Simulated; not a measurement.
# Gradients around a point defect in WS2 with Sb replacing W

Defect: Sb replacing W, cell charge -1, 24 atoms; a supercell of WS2 (space group P6_3/mmc) built from a COD entry (the entry's cell lengths or inner coordinates differ somewhat from later room-temperature determinations), with all atoms left at the host's positions.

Space group P-6m2 (No. 187); a = 6.3600, c = 12.5000 Å, γ = 120.00°.

```
site  Wyckoff  site symmetry       x       y       z
  Sb       1a           -6m2  0.0000  0.0000  0.0000
  W2       3j            mm2  0.0000  0.5000  0.0000
  W5       3k            mm2  0.1667  0.8333  0.5000
  W8       1f           -6m2  0.6667  0.3333  0.5000
  S9       2g            3m.  0.0000  0.0000  0.3750
 S10       6n            .m.  0.0000  0.5000  0.3750
 S13       6n            .m.  0.1667  0.8333  0.8750
 S16       2i            3m.  0.6667  0.3333  0.8750
```

One atom of each set is listed.

The numbers come from a DFT calculation (PBE, plane waves and PAW, scalar-relativistic, 420 eV cutoff, Γ-centred 4×4×2 k-points, Fermi–Dirac smearing 0.01 eV, cell charge -1).

Conventions: |V_zz| ≥ |V_yy| ≥ |V_xx|, η = (V_xx − V_yy)/V_zz, C_Q = eQV_zz/h.

Moments used: Q(121Sb) = -543.0 mb; Q(33S) = -69.40 mb. A dash for C_Q marks nuclei without such a moment.

The last gradient column comes from a run on the pure host: its own cell of 6 atoms at the same lattice, PBE, 12×12×3 k-points, atoms as given. Small differences can come from the two k-meshes.

(1) List the sites by distance from the defect with their parameters.

## Answers

(1) The run is not spin-polarised.

```csv
site,atoms alike,distance (Å),to the next image (Å),V_zz (10²¹ V/m²),η,C_Q (MHz),V_zz (η) in the pure host
Sb,1,0.00,6.36,-7.32,0.00,96.2,W -17.91 (0.00)
S13,6,2.41,5.10,-2.26,0.48,3.79,-4.71 (0.00)
W2,3,3.18,3.18,15.55,0.61,–,-17.91 (0.00)
S16,2,3.99,3.99,-4.04,0.00,6.79,-4.71 (0.00)
S9,2,4.69,7.81,-4.92,0.00,8.26,-4.71 (0.00)
S10,6,5.66,5.66,-4.76,0.00,7.99,-4.71 (0.00)
W5,3,6.51,6.51,-18.18,0.01,–,-17.91 (0.00)
W8,1,7.25,7.25,-17.81,0.00,–,-17.91 (0.00)
```

Against the pure host, among the host's own atoms, the gradient tensor moves most on W2 at 3.18 Å, by 11.96 along its most changed direction (V_zz from -17.91 to 15.55, now along another axis); on W8, the farthest listed (7.25 Å), it moves by 0.09. On W2 the largest value lies along another axis than in the host, so the two V_zz can't be compared directly.

The impurity has 6 S at 2.41 Å.

The defect repeats with the cell of 24 atoms, so it feels its images. W2, S16, S10, W5 and W8 lie about as near to a second image as to the first, so V_zz and η there (zeros too) aren't those beside a lone defect. A uniform background compensates the cell's charge. Without spin–orbit coupling the gradients at and beside W can be off by some per cent, at some sites by far more. The cell keeps the host's lattice, and with the defect in it the PBE pressure is 7 GPa (in a charged cell this depends on the convention for the mean potential). The neighbours have not yet relaxed around the defect (largest force 1.5 eV/Å), and relaxing can change the values around it severalfold.

Hardware: 1 thread of Arm Neoverse V2 (aarch64; 8 cores open to the job, memory cap 3.0 GiB, no GPU), a shared host with a load of 0.4 a core. Wall time 70 s, CPU time 70 s, peak memory 0.9 GiB.
